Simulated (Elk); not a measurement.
**ThH2: equation of state with PBE**

The system is ThH2.

```
Th H
1.0
    -2.05000    2.05000    2.51500
     2.05000   -2.05000    2.51500
     2.05000    2.05000   -2.51500
Th H
1 2
Cartesian
  0.0000 0.0000 0.0000
  2.0500 0.0000 1.2575
  0.0000 2.0500 1.2575
```

```json
{"Program": "Elk 11.2.3 (patched build)", "Task": "equation of state", "Functional": "PBE", "Potentials or basis": "APW+lo converged", "rgkmax": "10", "k mesh": "9 × 9 × 9", "Occupations": "fermi-dirac, width 0.05 eV", "Spin": "no spin polarisation"}
```

- Equilibrium volume: 13.58 Å³/atom (rough: see the caveat)
- Bulk modulus at fixed shape and positions: 94 GPa (rough)

Energy against volume, from the lowest point:
```tsv
volume (Å³/atom)	energy (meV/atom)
13.529	0.00
13.811	1.03
14.092	5.22
14.374	12.28
14.656	21.94
14.938	33.94
```

All runs of the series together: 32 min on 4 threads of Arm Neoverse N1, on a shared host.

Caveat: the minimum lies near or beyond the end of the volumes run; the cell was scaled at fixed shape and fractional positions, which overstates the stiffness of a crystal with free parameters, most of all of layers and chains.
